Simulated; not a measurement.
# SrTe: a vibration from a frozen displacement

Level of theory: DFT LDA, scalar-relativistic, plane waves, PAW. The runs took a 420 eV cutoff, a Γ-centred 8×8×8 mesh and Gaussian smearing (0.03 eV). Spin–orbit coupling is left out, which matters for the heavy elements here. No spin polarisation. Energies are free energies at this smearing, counted from the undisturbed cell; pressure is positive in compression.

The undisturbed cell (as given, not relaxed at this level; it stands at -3.3 GPa; this CsCl-type form isn't the usual structure):

```
Sr Te
1.0
     4.08792    0.00000    0.00000
     0.00000    4.08792    0.00000
     0.00000    0.00000    4.08792
Sr Te
1 1
Direct
  0.00000 0.00000 0.00000
  0.50000 0.50000 0.50000
```

Every Sr atom is moved by x along the Cartesian unit vector (1.000, 0.000, 0.000); the cell and all other atoms stay fixed. The cell's volume is 68.31 Å³; the moved atoms weigh 87.620 u together and the others 127.600 u.

| x (Å) | ΔE (meV/cell) | total force on the moved atoms along the move (eV/Å) | pressure (GPa) |
| --- | --- | --- | --- |
| -0.2000 | 12.34 | 0.1297 | -2.9349 |
| -0.1000 | 2.96 | 0.0601 | -3.1735 |
| 0.0000 | 0.00 | 0.0000 | -3.2526 |
| 0.0500 | 0.73 | -0.0294 | -3.2329 |
| 0.1500 | 6.78 | -0.0933 | -3.0742 |

Problem. What frequency belongs to this motion?

Solution. The force constant is k = −dF/dx = 0.592 eV/Å², from the parabola through x = -0.1000, 0 and 0.0500. In every cell the moved atoms swing against the rest, so the mass is μ = m₁m₂/(m₁ + m₂) = 51.948 u, and ν̃ = 521.5 cm⁻¹ × √(|k|/μ) = 56 cm⁻¹, at this cell's pressure of -3.3 GPa. To first order in x, and within 1 %, the force on every atom lies along the move and, within each of the two groups, in proportion to the atom's mass, so this is itself a mode at the zone centre of this cell, taken without macroscopic field (the transverse frequency in a polar insulator).

Problem. How far does the harmonic law reach?

Solution. At x = -0.200 Å, kx²/2 = 11.85 meV against the computed 12.34 meV (+4.2 %): the well is still close to harmonic there.

Time and hardware: 5 of the runs behind this (LDA single point; inputs of 2 atoms) needed 2.5 to 8.6 s of wall time each (median 8.6 s), on one thread (processor not recorded). The program was a development build.
